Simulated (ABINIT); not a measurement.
# GaAs (Pmm2) in ABINIT: a series of runs, part 2 of 2

ABINIT 10.8.3 (patched build). The steps go on from the part before.

**3. Single point, SCAN**

Contents of run.abi:

```
pp_dirpath "./"
pseudos "As.GGA_PBE-JTH.xml, Ga.GGA_PBE-JTH.xml"

acell 5.0551364361 9.9578702397 5.3329960963
rprim
     1.0000000000     0.0000000000     0.0000000000
     0.0000000000     1.0000000000     0.0000000000
     0.0000000000     0.0000000000     1.0000000000
ntypat 2
znucl 33 31
natom 2
typat 1 2
xred
     0.0000000000     0.0000000000     0.0006130000
     0.0000000000     0.5000000000     0.6493870000
chkprim 0
chksymtnons 0
tolsym 1.0e-6

ecut 544.227725 eV
pawecutdg 40.0

kptopt 1
ngkpt 10 5 9
nshiftk 1
shiftk 0.0 0.0 0.0

ixc -263267
usekden 1
pawxcdev 0

nband 18
occopt 3
tsmear 0.05 eV

nstep 100
tolvrs 1.0e-7

iomode 3
prtwf 0
prtden 0
prteig 0
prtebands 0
enunit 2
```

Potentials or basis: JTH PAW PBE v2.0.

Command:

```sh
$ abinit run.abi > log 2>&1
```

It converged, with:

| Property | Result |
| --- | --- |
| Free energy | -4875.0192 eV |
| Pressure | -3.4 GPa |
| Largest force | 0.133 eV/Å |
| Band gap on the k mesh | none (metal or under the smearing width) |
| Valence electrons inside the program's atomic spheres | As 12.54; Ga 11.00 |

Forces in eV/Å, atoms in the order of the input:
```
As   0.000  0.000 -0.133
Ga   0.000  0.000  0.133
```

Stress tensor (GPa, compression positive):
```
-4.93  0.00  0.00
 0.00 -1.94  0.00
 0.00  0.00 -3.35
```

Levels at points of the mesh, in eV from the Fermi level:
```csv
k point,band 12,band 13,band 14,band 15,band 16,band 17
"(0.00, 0.00, 0.00)",-8.04,-5.70,4.04,5.85,7.28,8.13
"(0.50, 0.00, 0.00)",-6.18,-3.26,-2.55,-1.69,3.93,6.60
```

Caveat: totals of a meta-GGA on PAW files have another zero than those of a GGA; the PAW data sets were made with another functional, which shifts forces and pressure a little.

**4. Single point, revPBE**

Changes to run.abi since step 3:

```diff
@@ -21,2 +21,3 @@
 pawecutdg 40.0
+pawxcdev 0
 
@@ -27,5 +28,3 @@
 
-ixc -263267
-usekden 1
-pawxcdev 0
+ixc 14
 
@@ -36,3 +35,3 @@
 nstep 100
-tolvrs 1.0e-7
+tolvrs 1.0e-9
```

Command:

```sh
$ abinit run.abi > log 2>&1
```

It converged, with:

```
Free energy                                           : -5247.1219 eV
Pressure                                              : 1.2 GPa
Largest force                                         : 0.053 eV/Å
Band gap on the k mesh                                : none (metal or under the smearing width)
Valence electrons inside the program's atomic spheres : As 12.54; Ga 10.98
```

Forces on the atoms (eV/Å):
```
As   0.000  0.000 -0.053
Ga   0.000  0.000  0.053
```

Stress tensor (GPa, compression positive):
```
-0.14  0.00  0.00
 0.00  1.93  0.00
 0.00  0.00  1.89
```

Levels at points of the mesh, in eV from the Fermi level:
| k point | band 12 | band 13 | band 14 | band 15 | band 16 | band 17 |
| --- | --- | --- | --- | --- | --- | --- |
| (0.00, 0.00, 0.00) | -7.65 | -5.45 | 3.86 | 5.62 | 7.03 | 7.82 |
| (0.50, 0.00, 0.00) | -6.04 | -3.02 | -2.36 | -1.63 | 3.57 | 6.32 |

Caveat: the PAW data sets were made with another functional, which shifts forces and pressure a little.

**5. Single point, PW91**

Changes to run.abi since step 4:

```diff
@@ -28,3 +28,3 @@
 
-ixc 14
+ixc -109134
```

Potentials or basis: JTH PAW PBE v2.0.

Command:

```sh
$ abinit run.abi > log 2>&1
```

run.abo:

```text
.Version 10.8.3 of ABINIT
 Symmetries : space group Pm m 2 (# 25); Bravais oP (primitive ortho.)
================================================================================
 Values of the parameters that define the memory need of the present run
     intxc =       0    ionmov =       0      iscf =      17    lmnmax =      18
     lnmax =       6     mgfft =      45  mpssoang =       3    mqgrid =    3001
     natom =       2  nloc_mem =       2    nspden =       1   nspinor =       1
    nsppol =       1      nsym =       4    n1xccc =       1    ntypat =       2
    occopt =       3   xclevel =       2
       mpw =        1162          nfft =       25920          nkpt =          90
 PAW method is used; the additional fine FFT grid is defined by:
   mgfftf=        60    nfftf =     57600
================================================================================
================================================================================

[... 245 lines left out ...]

 Cartesian components of stress tensor (hartree/bohr^3)
  sigma(1 1)=  4.38280208E-05  sigma(3 2)=  0.00000000E+00
  sigma(2 2)= -3.18468467E-05  sigma(3 1)=  0.00000000E+00
  sigma(3 3)= -2.72273280E-05  sigma(2 1)=  0.00000000E+00

-Cartesian components of stress tensor (GPa)         [Pressure=  1.4952E-01 GPa]
- sigma(1 1)=  1.28946489E+00  sigma(3 2)=  0.00000000E+00
- sigma(2 2)= -9.36966579E-01  sigma(3 1)=  0.00000000E+00
- sigma(3 3)= -8.01055647E-01  sigma(2 1)=  0.00000000E+00

== END DATASET(S) ==============================================================
================================================================================

 -outvars: echo values of variables after computation  --------
            acell      5.0551364361E+00  9.9578702397E+00  5.3329960963E+00 Bohr
           etotal     -1.9313783497E+02
            fcart     -0.0000000000E+00 -0.0000000000E+00 -1.3423139314E-03
                      -0.0000000000E+00 -0.0000000000E+00  1.3423139314E-03
           strten      4.3828020849E-05 -3.1846846698E-05 -2.7227328016E-05
                       0.0000000000E+00  0.0000000000E+00  0.0000000000E+00
           xangst      0.0000000000E+00  0.0000000000E+00  1.7299472988E-03
                       0.0000000000E+00  2.6347389982E+00  1.8326350515E+00
             xred      0.0000000000E+00  0.0000000000E+00  6.1300000000E-04
                       0.0000000000E+00  5.0000000000E-01  6.4938700000E-01
 Calculation completed.
```

What came out:

| Property | Result |
| --- | --- |
| Free energy | -5255.5482 eV |
| Pressure | 0.1 GPa |
| Largest force | 0.069 eV/Å |
| Band gap on the k mesh | none (metal or under the smearing width) |
| Valence electrons inside the program's atomic spheres | As 12.55; Ga 11.00 |

Forces on the atoms (eV/Å):
```
As   0.000  0.000 -0.069
Ga   0.000  0.000  0.069
```

Stress tensor (GPa, compression positive):
```
-1.29  0.00  0.00
 0.00  0.94  0.00
 0.00  0.00  0.80
```

Levels at points of the mesh, in eV from the Fermi level:
```csv
k point,band 12,band 13,band 14,band 15,band 16,band 17
"(0.00, 0.00, 0.00)",-7.68,-5.41,3.84,5.60,6.98,7.84
"(0.50, 0.00, 0.00)",-5.99,-3.10,-2.34,-1.61,3.66,6.27
```

Caveat: the PAW data sets were made with another functional, which shifts forces and pressure a little.

**6. Single point, WC**

Changes to run.abi since step 5:

```diff
@@ -28,3 +28,3 @@
 
-ixc -109134
+ixc 23
```

Potentials or basis: JTH PAW PBE v2.0.

Command:

```sh
$ abinit run.abi > log 2>&1
```

Results (log left out):

| Quantity | Value |
| --- | --- |
| Free energy | -5252.9723 eV |
| Pressure | -3.1 GPa |
| Largest force | 0.075 eV/Å |
| Band gap on the k mesh | none (metal or under the smearing width) |
| Valence electrons inside the program's atomic spheres | As 12.54; Ga 10.99 |

Forces on the atoms (eV/Å):
```
As   0.000  0.000 -0.075
Ga   0.000  0.000  0.075
```

Stress tensor (GPa, compression positive):
```
-4.55  0.00  0.00
 0.00 -2.26  0.00
 0.00  0.00 -2.44
```

Levels at points of the mesh, in eV from the Fermi level:
| k point | band 12 | band 13 | band 14 | band 15 | band 16 | band 17 |
| --- | --- | --- | --- | --- | --- | --- |
| (0.00, 0.00, 0.00) | -7.68 | -5.44 | 3.84 | 5.60 | 6.98 | 7.82 |
| (0.50, 0.00, 0.00) | -6.02 | -3.09 | -2.34 | -1.61 | 3.58 | 6.28 |

Caveat: the PAW data sets were made with another functional, which shifts forces and pressure a little.

**7. Summary**

```csv
level,gap on the mesh (eV),pressure (GPa),largest force (eV/Å)
r2SCAN,none,-2.3,0.14
SCAN,none,-3.4,0.13
revPBE,none,1.2,0.05
PW91,none,0.1,0.07
WC,none,-3.1,0.07
```

Alike in all rows: task single point; potentials or basis JTH PAW PBE v2.0; no spin polarisation; cell as given; k mesh 10 × 5 × 9; cutoff (eV) 544; smearing fermi-dirac 0.05 eV.

Every run on the cell as given and a fine mesh finds a metal. The pressure there spans -3.4 GPa (SCAN) to 1.2 GPa (revPBE); a positive pressure means that this level wants a larger cell, a negative one a smaller.

Caveats: the PAW data sets were made with another functional, which shifts forces and pressure a little; totals of a meta-GGA on PAW files have another zero than those of a GGA (some runs).

Absolute energies hang on the potentials; compare differences alone.
